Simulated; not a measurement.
# ZrS: a hydrostatic pressure series

An exercise on one series of results from a longer session: the logs are not shown, and one member is left open.

The COD entry's cell or inner coordinates are ideal or old and differ from later refinements, so a difference from it is no clean test against experiment.

Method: DFT PBEsol, scalar-relativistic, plane waves, PAW.

1 further run of the same task is left out (set aside as unsound or not needed).

## Starting point

Symmetry: Fm-3m, No. 225, cubic system. The conventional cell has a = 5.166 Å, b = 5.166 Å, c = 5.166 Å, α = 90.00°, β = 90.00°, γ = 90.00°. Zr (site symmetry m-3m) has 6 S at 2.58 Å as nearest neighbours. S (site symmetry m-3m) has 6 Zr at 2.58 Å as nearest neighbours.

As a file:

```cif
data_structure
_symmetry_space_group_name_H-M 'Fm-3m'
_symmetry_Int_Tables_number 225
_cell_length_a 5.1662
_cell_length_b 5.1662
_cell_length_c 5.1662
_cell_angle_alpha 90.000
_cell_angle_beta 90.000
_cell_angle_gamma 90.000
_cell_volume 137.88
loop_
_atom_site_label
_atom_site_type_symbol
_atom_site_symmetry_multiplicity
_atom_site_Wyckoff_symbol
_atom_site_fract_x
_atom_site_fract_y
_atom_site_fract_z
_atom_site_occupancy
Zr1 Zr 4 a 0.00000 0.00000 0.00000 1
S1 S 4 b 0.50000 0.00000 0.00000 1
```

It is the result of an earlier relaxation at this level (volume 17.23 Å³/atom; gap on the mesh: none (metal)).

Set-up of the first run:

Contents of input.yaml:

```yaml
crystal:
  lattice:
    - [0.0, 2.6074773921, 2.6074773921]
    - [2.6074773921, 0.0, 2.6074773921]
    - [2.6074773921, 2.6074773921, 0.0]
  atoms:
    - { symbol: Zr, position: [0.0, 0.0, 0.0] }
    - { symbol: S, position: [0.5, 0.5, 0.5] }
basis:
  ecutwfc: 420
kpoints:
  mp_grid: { grid: [14, 14, 14] }
hamiltonian:
  xc: pbesol
scf:
  occupations: { method: gaussian, width: 0.1 }
output:
  forces: true
  stress: true
  eigenvalues: true
relax:
  adjacent_minimum: "off"
  f_tol: 0.008
  max_steps: 50
  cell: { stress_tol: 0.08, p_target: -3.0 }
```

The run is started by

```sh
$ dft run input.yaml --threads 1 --pin off --max-ram 2560MiB --backend cpu --events-out ev --progress --plain --runs-dir out
```

Among the steps run: Target pressure -3 GPa; 3 GPa; Target pressure 8 GPa; Relaxing at 15 GPa; Target pressure 30 GPa; Relaxing at 60 GPa.

One table of the session follows, with a row left open; its other results are not shown here.

```
P (GPa)  V (Å³/atom)  a (Å)  b (Å)  c (Å)  ΔH (eV/atom)
     -3        17.60  3.679  3.679  3.679        -0.326
      0        17.23  3.653  3.653  3.653         0.000
      3        16.90  3.629  3.629  3.629         0.319
      8        16.42  3.594  3.594  3.594         0.839
     15            ?      ?      ?      ?             ?
     30        14.88  3.479  3.479  3.479         2.979
     60        13.55  3.372  3.372  3.372         5.628
```

Estimate the missing values for P (GPa) = 15.

Worked estimate for «V (Å³/atom)». A straight line through the neighbours (8, 16.42) and (30, 14.88) gives 16.42 + (14.88 − 16.42) × (15 − 8) / (30 − 8) = 15.93; a parabola fitted to 4 rows on both sides gives 15.89.

As computed: V (Å³/atom): 15.84; a (Å): 3.552; b (Å): 3.552; c (Å): 3.552; ΔH (eV/atom): 1.543. In «V (Å³/atom)» the line misses by +0.09 and the parabola by +0.05.

ΔH is E + PV over the energy at zero pressure; a, b and c are the vectors of the computed cell. 

Time and hardware: 7 timed runs behind this (inputs of 2 atoms) needed 8.6 to 41 s of wall time each (median 29 s), on one thread of Intel Xeon 6975P-C (Granite Rapids) or Intel Xeon at 2.5 GHz (Skylake/Cascade Lake). For example: PBEsol cell relaxation, 8.6 s. The hosts were shared, so the times are rough. The program was a development build.
